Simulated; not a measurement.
**Ga2Cu: levels along high-symmetry lines**

```yaml
crystal:
  lattice:
    - [2.83000, 0.00000, 0.00000]
    - [0.00000, 2.83000, 0.00000]
    - [0.00000, 0.00000, 5.83900]
  atoms:
    - { symbol: Ga, position: [0.50000, 0.50000, 0.29500] }
    - { symbol: Ga, position: [0.50000, 0.50000, 0.70500] }
    - { symbol: Cu, position: [0.00000, 0.00000, 0.00000] }
```

Atom numbers follow the list: Ga1, Ga2, Cu3.

The cell is COD entry 1524302, as deposited and not checked against the literature; nothing was relaxed.

Computed with an electronic-structure code, DFT, PBE, all-electron LAPW, scalar-relativistic.

Sampling and basis: a Γ-centred 14×14×7 k mesh, Fermi–Dirac smearing of 0.08 eV, basis error target 1 meV/atom, no spin polarisation.

Points in fractions of the reciprocal vectors of this cell: Γ (0, 0, 0), X (0, 0.5, 0), M (0.5, 0.5, 0), Z (0, 0, 0.5), R (0, 0.5, 0.5), A (0.5, 0.5, 0.5). The path joins them by straight lines in the order Γ–X–M–Γ–Z–R–A–Z–X; legs that retrace an earlier one aren't tabulated. Energies are in eV from the Fermi level.

(1) Is there a gap?

(2) List the levels between -5 and 4 eV at the symmetry points.

Answers

(1) none: with an odd electron count and no spin polarisation the bands can't all be full, a metal in this set-up (spin order or a larger cell could open a gap).

(2) 
Γ: -4.03, -3.26, -3.21 (×2), -2.87
X: -3.80, -3.29, -3.11, -2.41, -2.32, -2.14, -0.81, 1.82
M: -4.08 (×2), -3.27, -2.54, -2.09, -2.08 (×2), 1.36, 2.38, 2.57 (×2), 3.10
Z: -4.03 (×2), -3.22 (×2), -2.87, -1.60, 0.95
R: -4.22, -3.69, -3.49, -3.29, -3.11, -1.91, 3.30
A: -4.25 (×2), -3.25, -2.54, -2.53, -0.87 (×2), 0.07 (×2), 1.01, 2.98, 3.29

Time and hardware: the run behind this (3 atoms in its input) took 2 min on one thread of Arm Neoverse V2. Launch command: `dft run input.yaml --threads 1 --pin off --max-ram 3072MiB --backend cpu --events-out ev --progress --plain --runs-dir out`. The host was shared, so the time is rough. The program was a development build.
